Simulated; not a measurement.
ZrSe3:

```
Zr Se
1.0
     5.41090    0.00000    0.00000
     0.00000    3.74880    0.00000
    -1.22942    0.00000    9.36363
Zr Se
2 6
Direct
  0.71500 0.75000 0.34400
  0.28500 0.25000 0.65600
  0.11200 0.75000 0.83100
  0.88800 0.25000 0.16900
  0.54400 0.75000 0.82600
  0.45600 0.25000 0.17400
  0.23800 0.75000 0.44600
  0.76200 0.25000 0.55400
```

| Quantity | Value |
| --- | --- |
| Program | unnamed code |
| Task | relaxation of cell and atoms |
| Functional | LDA |
| Potentials or basis | built-in PAW |
| Cutoff | 420 eV (not typed: the program's choice for these potentials) |
| k mesh | 5 × 7 × 3 |
| Occupations | fermi-dirac, width 0.05 eV |
| Spin | no spin polarisation |

At the start: volume 23.74 Å³/atom.

Q: Where does the relaxation end?

A: It ends after 6 steps and the volume is 22.37 Å³/atom (-5.8 %); space group P2_1/m (No. 11, to 0.05 Å).

The path:
| step | energy change (eV) | largest force (eV/Å) | volume (Å³) |
| --- | --- | --- | --- |
| 1 | 0.0000 | 0.2041 | 189.94 |
| 2 | -0.0879 | 0.1172 | 181.30 |
| 3 | -0.0941 | 0.1164 | 178.83 |
| 4 | -0.0968 | 0.0136 | 179.04 |
| 5 | -0.0971 | 0.0077 | 178.93 |
| 6 | -0.0950 | 0.0077 | 178.93 |

Final structure:
```
CELL_PARAMETERS angstrom
5.26130 0.00000 0.00831
0.00000 3.69612 0.00000
-1.18105 0.00000 9.19946
ATOMIC_POSITIONS crystal
Zr 0.71435 0.75000 0.33924
Zr 0.28565 0.25000 0.66076
Se 0.10654 0.75000 0.83906
Se 0.89346 0.25000 0.16094
Se 0.55611 0.75000 0.82758
Se 0.44389 0.25000 0.17242
Se 0.23699 0.75000 0.44492
Se 0.76301 0.25000 0.55508
```

Caveat: the plane-wave basis is chosen anew once the cell has moved, so the energies of steps on either side of that aren't comparable; the PAW data sets come from PBE, with cores solved anew for the run's functional, which leaves a small shift of forces and pressure.

Cost: the LDA cell relaxation behind this (8 atoms in its input) took 60 s of wall time on 4 threads of Arm Neoverse V1, with a peak memory of 0.78 GiB. Launch command: `dft run input.yaml --threads 4 --pin off --max-ram 11264MiB --backend cpu --events-out ev --progress --plain --runs-dir out`. The host was shared with other jobs. The program was a development build.
